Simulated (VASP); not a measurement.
# Al2Ru (I4/mmm) in VASP: a series of runs

One crystal, Al2Ru, is run at these levels: r2SCAN, PBE+D3(BJ); tasks: phonons, density of states.

Program: VASP 6.6.1. These are calculated values, not measurements. Logs are shortened: lines on timing, memory, paths and dates and some standing lists are left out, and cuts for length are marked.

**1. The crystal as given**

It takes space group I4/mmm (No. 139, tetragonal). The conventional cell has a = 3.121 Å, b = 3.121 Å, c = 8.444 Å, α = 90.00°, β = 90.00°, γ = 90.00°. Ru (site symmetry 4/mmm) is surrounded by 10 Al at 2.58 to 2.88 Å. Around Al (site symmetry 4mm) lie 5 Ru at 2.58 to 2.88 Å and 5 Al at 2.69 Å.

The cell comes from a database or a generator and needn't be the stable form of this composition.

**2. Phonons, r2SCAN**

File POSCAR:

```
Al2Ru
1.0
   -1.5604216200      1.5604216200      4.2218055900
    1.5604216200     -1.5604216200      4.2218055900
    1.5604216200      1.5604216200     -4.2218055900
Ru Al
1 2
Direct
    0.0000000000      0.0000000000      0.0000000000
    0.3407978100      0.3407978100      0.0000000000
    0.6592021900      0.6592021900      0.0000000000
```

File INCAR.step1:

```
ALGO = Normal
EDIFF = 1E-8
EDIFFG = -0.002
ENCUT = 600
IBRION = 2
ISIF = 3
ISMEAR = 1
LASPH = True
LCHARG = False
LMIXTAU = True
LREAL = False
LWAVE = False
METAGGA = R2SCAN
NELM = 60
NSW = 40
PREC = Accurate
SIGMA = 0.1
```

File INCAR.step2:

```
ALGO = Normal
EDIFF = 1E-8
ENCUT = 600
IBRION = 6
ISIF = 2
ISMEAR = 1
LASPH = True
LCHARG = False
LMIXTAU = True
LREAL = False
LWAVE = False
METAGGA = R2SCAN
NELM = 60
NFREE = 2
NSW = 1
POTIM = 0.015
PREC = Accurate
SIGMA = 0.1
```

File KPOINTS:

```
k-points
0
Gamma
  9 9 9
```

Potentials or basis: VASP PAW PBE potentials, release 64 (Ru_pv, Al).

Started as:

```
cat potpaw_PBE.64/Ru_pv/POTCAR potpaw_PBE.64/Al/POTCAR > POTCAR
cp INCAR.step1 INCAR
mpirun -np 1 vasp_std > vasp.out
cp CONTCAR POSCAR
cp INCAR.step2 INCAR
mpirun -np 1 vasp_std > vasp.out
```

OUTCAR:

```text
EDIFF = 1E-8
   ENCUT = 600
   IBRION = 6
   ISIF = 2
   ISMEAR = 1
   LASPH = True
   LREAL = False
   METAGGA = R2SCAN
   NELM = 60
   NFREE = 2
   NSW = 1
   POTIM = 0.015
   PREC = Accurate

 ion  position               nearest neighbor table
   1  0.000  0.000  0.000-   3 2.58   3 2.58   3 2.58   2 2.58   2 2.58   2 2.58   3 2.58   2 2.58
                             2 2.87   3 2.87
   2  0.341  0.341  0.000-   1 2.58   1 2.58   1 2.58   1 2.58   3 2.69   3 2.69   3 2.69   3 2.69
                             3 2.69   1 2.87
   3  0.659  0.659  0.000-   1 2.58   1 2.58   1 2.58   1 2.58   2 2.69   2 2.69   2 2.69   2 2.69
                             2 2.69   1 2.87

  LATTYP: Found a body centered tetragonal cell.
 ALAT       =     3.1226724533
 C/A-ratio  =     2.7011190668

  Lattice vectors:

 A1 = (  -1.5613362267,   1.5613362267,   4.2173550516)
 A2 = (   1.5613362267,  -1.5613362267,   4.2173550516)
 A3 = (   1.5613362267,   1.5613362267,  -4.2173550516)

Analysis of symmetry for initial positions (statically):
=====================================================================
 Subroutine PRICEL returns:
 Original cell was already a primitive cell.

 Routine SETGRP: Setting up the symmetry group for a
 body centered tetragonal supercell.

 Subroutine GETGRP returns: Found 16 space group operations
 (whereof 16 operations were pure point group operations)
 out of a pool of 16 trial point group operations.

The static configuration has the point symmetry D_4h.

Analysis of symmetry for dynamics (positions and initial velocities):
=====================================================================
 Subroutine PRICEL returns:
 Original cell was already a primitive cell.

 Routine SETGRP: Setting up the symmetry group for a
 body centered tetragonal supercell.

 Subroutine GETGRP returns: Found 16 space group operations
 (whereof 16 operations were pure point group operations)
 out of a pool of 16 trial point group operations.

The dynamic configuration has the point symmetry D_4h.

 Subroutine INISYM returns: Found 16 space group operations
 (whereof 16 operations are pure point group operations),
 and found     1 'primitive' translations

----------------------------------------------------------------------------------------

                                     Primitive cell

  volume of cell :      41.1238

  direct lattice vectors                    reciprocal lattice vectors
    -1.561336227  1.561336227  4.217355052     0.000000000  0.320238518  0.118557720
     1.561336227 -1.561336227  4.217355052     0.320238518  0.000000000  0.118557720
     1.561336227  1.561336227 -4.217355052     0.320238518  0.320238518  0.000000000

  length of vectors
     4.760422802  4.760422802  4.760422802     0.341480075  0.341480075  0.452885656

  position of ions in fractional coordinates (direct lattice)
     0.000000000  0.000000000  0.000000000
     0.340796710  0.340796710  0.000000000
     0.659203290  0.659203290  0.000000000

  ion indices of the primitive-cell ions
   primitive index   ion index
                 1           1
                 2           2
                 3           3

----------------------------------------------------------------------------------------

 KPOINTS: k-points

Automatic generation of k-mesh.
 Grid dimensions read from file:
 generate k-points for:    9    9    9

 Generating k-lattice:

  Cartesian coordinates                     Fractional coordinates (reciprocal lattice)
     0.000000000  0.035582058  0.013173080     0.111111111  0.000000000  0.000000000
     0.035582058  0.000000000  0.013173080     0.000000000  0.111111111  0.000000000
     0.035582058  0.035582058  0.000000000     0.000000000  0.000000000  0.111111111

  Length of vectors
     0.037942231  0.037942231  0.050320628

  Shift w.r.t. Gamma in fractional coordinates (k-lattice)
     0.000000000  0.000000000  0.000000000

 Subroutine IBZKPT returns following result:
 ===========================================

 Found     75 irreducible k-points:

 Following reciprocal coordinates:
            Coordinates               Weight
  0.000000  0.000000  0.000000      1.000000
  0.111111 -0.000000  0.000000      8.000000
  0.222222  0.000000 -0.000000      8.000000
  0.333333 -0.000000  0.000000      8.000000
  0.444444  0.000000 -0.000000      8.000000
  0.111111  0.111111  0.000000      8.000000
[... 16 lines left out ...]
 -0.333333  0.333333  0.000000      4.000000
  0.444444  0.444444 -0.000000      8.000000
 [... further k-points ...]
   k-points           NKPTS =     75   k-points in BZ     NKDIM =     75   number of bands    NBANDS=     14
   number of dos      NEDOS =    301   number of ions     NIONS =      3
   total plane-waves  NPLWV =  64000
   dimension x,y,z NGX =    40 NGY =   40 NGZ =   40
   dimension x,y,z NGXF=    80 NGYF=   80 NGZF=   80
   ions per type =               1   2
   NGX,Y,Z   is equivalent  to a cutoff of  13.97, 13.97, 13.97 a.u.
   NGXF,Y,Z  is equivalent  to a cutoff of  27.94, 27.94, 27.94 a.u.
 SYSTEM =  unknown system
   PREC   = accura    normal or accurate (medium, high low for compatibility)
   ISTART =      0    job   : 0-new  1-cont  2-samecut
   ICHARG =      2    charge: 1-file 2-atom 10-const
   ISPIN  =      1    spin polarized calculation?
   LNONCOLLINEAR =      F non collinear calculations
   LSORBIT =      F    spin-orbit coupling
   LASPH  =      T    aspherical Exc in radial PAW
   ENCUT  =  600.0 eV  44.10 Ry    6.64 a.u.   9.51  9.51  9.51*2*pi/ulx,y,z
   NELM   =     60;   NELMIN=  2; NELMDL=  0     # of ELM steps
   EDIFF  = 0.1E-07   stopping-criterion for ELM
   LREAL  =      F    real-space projection
   EDIFFG = 0.1E-06   stopping-criterion for IOM
   NSW    =     73    number of steps for IOM
   IBRION =      6    ionic relax: 0-MD 1-quasi-New 2-CG
   NFREE  =      2    steps in history (QN), initial steepest desc. (CG)
   ISIF   =      2    stress and relaxation
   ISYM   =      2    0-nonsym 1-usesym 2-fastsym
   POTIM  = 0.0150    time-step for ionic-motion
   TEBEG  =    0.0;   TEEND  =   0.0 temperature during run
   PSTRESS=    0.0 pullay stress
   NELECT =      20.0000    total number of electrons
   NUPDOWN=      -1.0000    fix difference up-down
   EMIN   =  10.00;   EMAX   =-10.00  energy-range for DOS
   EFERMI =   0.00;   METHOD = LEGACY
   ISMEAR =     1;   SIGMA  =   0.10  broadening in eV -4-tet -1-fermi 0-gaus
   EFERMI_NEDOS =   21; number of points for ismear=-14 and -15
   IALGO  =     38    algorithm
   IMIX   =      4    mixing-type and parameters
     AMIX     =   0.40;   BMIX     =  1.00
     AMIX_MAG =   1.60;   BMIX_MAG =  1.00
  volume/ion in A,a.u.               =      13.71        92.51
  Fermi-wavevector in a.u.,A,eV,Ry     =   1.287421  2.432872 22.551004  1.657452
  Thomas-Fermi vector in A             =   2.419436
   LORBIT       =      0    0 simple, 1 ext, 2 COOP (PROOUT), +10 PAW based schemes
   METAGGA = R2SCAN    functional components
   LHFCALC =     F    Hartree Fock is set to
   AEXX    =    0.0000 exact exchange contribution
   IVDW    =     0    specifies the selected vdW correction
   LEPSILON=     F    determine dielectric tensor
   LRPA    =     F    only Hartree local field effects (RPA)
 finite differences with symmetry
 non-spin polarized calculation
 Methfessel and Paxton  Order N= 1 SIGMA  =   0.10
  energy-cutoff  :      600.00
  volume of cell :       41.12
 maximum number of plane-waves:      1391
 NGX is ok and might be reduce to    40
   NGX = 19   NGY = 19   NGZ = 19

--------------------------------------- Ionic step        1  -------------------------------------------

 number of electron      20.0000000 magnetization

 Free energy of the ion-electron system (eV)
  ---------------------------------------------------
  ext. energy  EPLUGINS =         0.00000000
  ---------------------------------------------------
  free energy    TOTEN  =       -41.17337517 eV

  energy without entropy =      -41.17326480  energy(sigma->0) =      -41.17333838

------------------------ aborting loop because EDIFF is reached ----------------------------------------

  FORCE on cell =-STRESS in cart. coord.  units (eV):
  Direction    XX          YY          ZZ          XY          YZ          ZX
  --------------------------------------------------------------------------------------
  -------------------------------------------------------------------------------------
  Total        0.0021334      0.0021334      0.0028220      0.0000000     -0.0000000     -0.0000000
  in kB        0.0831175      0.0831175      0.1099429      0.0000000     -0.0000000     -0.0000000
  external PRESSURE =       0.0920593 kB  Pullay stress =       0.0000000 kB
[... 283 lines left out ...]
--------------------------------------- Ionic step        9  -------------------------------------------

 number of electron      20.0000000 magnetization

 Free energy of the ion-electron system (eV)
  ---------------------------------------------------
  ext. energy  EPLUGINS =         0.00000000
  ---------------------------------------------------
  free energy    TOTEN  =       -41.17197982 eV

  energy without entropy =      -41.17183229  energy(sigma->0) =      -41.17193064

 E-fermi :  10.6547     XC(G=0): -12.8640

 val. band max:       10.1734315321   @ k =  -0.3333   0.3333   0.0000
 cond. band min:      10.6623636122   @ k =  -0.2222   0.2222   0.0000
 fundamental gap:      0.4889320801
 Fermi energy:        10.6546917571

 k-point     1 :       0.0000    0.0000    0.0000
  band No.  band energies     occupation
      1     -33.4612      2.00000
      2     -33.4612      2.00000
      3     -33.3903      2.00000
      4      -0.9944      2.00000
      5       4.8568      2.00000
      6       6.6843      2.00000
      7       8.4118      2.00000
      8       8.4118      2.00000
      9       8.5166      2.00000
     10       9.4634      2.00000
     11      13.1438      0.00000
     12      15.2931      0.00000
     13      17.0742      0.00000
     14      17.0742      0.00000
[... 377 lines left out ...]
      1     -33.5854      2.00000
      2     -33.5853      2.00000
      3     -33.3625      2.00000
      4       3.8003      2.00000
      5       4.8798      2.00000
      6       6.5260      2.00000
      7       7.2429      2.00000
      8       7.2729      2.00000
      9       9.3078      2.00000
     10       9.7075      2.00000
     11      10.9232     -0.00097
     12      12.5895     -0.00000
     13      13.0456      0.00000
     14      15.7193      0.00000

 [... further k-points ...]

------------------------ aborting loop because EDIFF is reached ----------------------------------------

  FORCE on cell =-STRESS in cart. coord.  units (eV):
  Direction    XX          YY          ZZ          XY          YZ          ZX
  --------------------------------------------------------------------------------------
  -------------------------------------------------------------------------------------
  Total        0.0217814      0.0217814     -0.1754200      0.0000000     -0.0000000      0.0000000
  in kB        0.8486026      0.8486026     -6.8343413      0.0000000     -0.0000000      0.0000000
  external PRESSURE =      -1.7123787 kB  Pullay stress =       0.0000000 kB
[... 18 lines left out ...]
  FREE ENERGIE OF THE ION-ELECTRON SYSTEM (eV)
  ---------------------------------------------------
  free  energy   TOTEN  =       -41.1719798192 eV

  energy  without entropy=      -41.1718322933  energy(sigma->0) =      -41.17193064

 INTERNAL STRAIN TENSORS FROM DISPLACED ATOMS
 ============================================

 INTERNAL STRAIN TENSOR FOR ION    1 for displacements in x,y,z  (eV/Angst):
          X           Y           Z          XY          YZ          ZX
  --------------------------------------------------------------------------------
  x     0.00000     0.00000     0.00000     0.00000     0.00000     0.00000
  y     0.00000     0.00000     0.00000     0.00000     0.00000     0.00000
  z     0.00000     0.00000     0.00000     0.00000     0.00000     0.00000

 INTERNAL STRAIN TENSOR FOR ION    3 for displacements in x,y,z  (eV/Angst):
          X           Y           Z          XY          YZ          ZX
  --------------------------------------------------------------------------------
  x     0.00000     0.00000     0.00000     0.00000     0.00000     0.41910
  y    -0.00000    -0.00000     0.00000     0.00000     0.41911     0.00000
  z     1.14886     1.14886   -12.17860     0.00000     0.00000     0.00000

 Eigenvectors and eigenvalues of the dynamical matrix
 ----------------------------------------------------

   1 f  =   13.671445 THz    85.900224 2PiTHz  456.030325 cm-1    56.540529 meV
             X         Y         Z           dx          dy          dz
      0.000000  0.000000  0.000000     0.000000   -0.000000   -0.000000
      0.000000  0.000000  2.874521     0.000000   -0.000000    0.707107
      0.000000  0.000000  5.560189    -0.000000    0.000000   -0.707107
[... 43 lines left out ...]
   9 f/i=    0.001581 THz     0.009936 2PiTHz    0.052750 cm-1     0.006540 meV
             X         Y         Z           dx          dy          dz
      0.000000  0.000000  0.000000    -0.000000    0.000000    0.807542
      0.000000  0.000000  2.874521    -0.000000    0.000000    0.417059
      0.000000  0.000000  5.560189    -0.000000    0.000000    0.417059

 ELASTIC MODULI CONTR FROM IONIC RELAXATION (kBar)
 Direction    XX          YY          ZZ          XY          YZ          ZX
 --------------------------------------------------------------------------------
 XX          -4.9843     -4.9843     52.8358      0.0000      0.0000      0.0000
 YY          -4.9843     -4.9843     52.8358      0.0000      0.0000      0.0000
 ZZ          52.8358     52.8358   -560.0883      0.0000     -0.0000     -0.0000
 XY           0.0000      0.0000      0.0000      0.0000      0.0000      0.0000
 YZ           0.0000      0.0000     -0.0000      0.0000     -1.1917      0.0000
 ZX           0.0000      0.0000     -0.0000      0.0000      0.0000     -1.1917
 --------------------------------------------------------------------------------
```

It took 44 min on 1 thread of Intel Xeon 6975P-C (Granite Rapids), shared host; peak memory 0.44 GiB.

Results:

* Highest phonon frequency at Γ, LO-TO splitting left out: 456 cm⁻¹

Phonon frequencies in cm⁻¹ (negative: imaginary):
```tsv
q point	frequencies
(0.000, 0.000, 0.000)	0 0 0 259 267 267 340 340 456
```

Caveat: the PAW data sets were made with another functional, which shifts forces and pressure a little.

**3. Density of states, PBE+D3(BJ), spin-orbit coupling, no magnetisation (cell strained at random at fixed volume)**

File run.py:

```python
from ase.calculators.vasp import Vasp
from ase.dft.dos import DOS
from ase.io import read

atoms = read('Al2Ru.xyz')
calc = Vasp(
    directory='calc',
    xc='pbe',
    pp='PBE',
    setups='recommended',
    prec='Accurate',
    encut=520,
    ediff=1e-06,
    ismear=1,
    sigma=0.1,
    lreal=False,
    lasph=True,
    nelm=60,
    algo='Normal',
    isif=2,
    lwave=False,
    lcharg=False,
    lorbit=10,
    lsorbit=True,
    gga_compat=False,
    lmaxmix=4,
    ivdw=12,
    kpts=[9, 9, 9],
    gamma=True,
)
atoms.calc = calc

print('energy (eV):', atoms.get_potential_energy())
print('free energy (eV):', atoms.get_potential_energy(force_consistent=True))
print('forces (eV/A):')
print(atoms.get_forces())
print('stress (eV/A^3, Voigt):', atoms.get_stress())
print('Fermi level (eV):', calc.get_fermi_level())
dos = DOS(calc, width=0.2, window=(-10, 10), npts=201)
print('E - E_F (eV), DOS (1/eV)')
for e, g in zip(dos.get_energies(), dos.get_dos()):
    print(f'{e:8.3f} {g:10.4f}')
```

File Al2Ru.xyz:

```xyz
3
Lattice="-1.6116040000 1.6172100000 4.2347070000 1.4893020000 -1.5391610000 4.1606550000 1.6133520000 1.5409100000 -4.2058600000" Properties=species:S:1:pos:R:3 pbc="T T T"
Ru     0.0000000000      0.0000000000      0.0000000000
Al    -0.0416802538      0.0265989283      2.8611209838
Al    -0.0806217462      0.0514500717      5.5342410162
```

Potentials or basis: VASP PAW PBE potentials, release 64 (Ru_pv, Al).

Started as:

```
python run.py
```

Run time: 24 min. Hardware: 1 thread of Intel Xeon Platinum 8488C (Sapphire Rapids), shared host; peak memory 0.85 GiB.

The run converged. Its results:

```
Free energy                                           : -20.2078 eV
Pressure                                              : -1.5 GPa
Largest force                                         : 0.128 eV/Å
Valence electrons inside the program's atomic spheres : Ru 12.78; Al 0.81
Dispersion energy per atom                            : -0.468 eV
```

Forces in eV/Å, atoms in the order of the input:
```
Ru   0.000  0.000  0.000
Al   0.002  0.001 -0.128
Al  -0.002 -0.001  0.128
```

Stress tensor (GPa, compression positive):
```
-0.06 -0.33  5.04
-0.33 -3.39 -3.22
 5.04 -3.22 -1.01
```
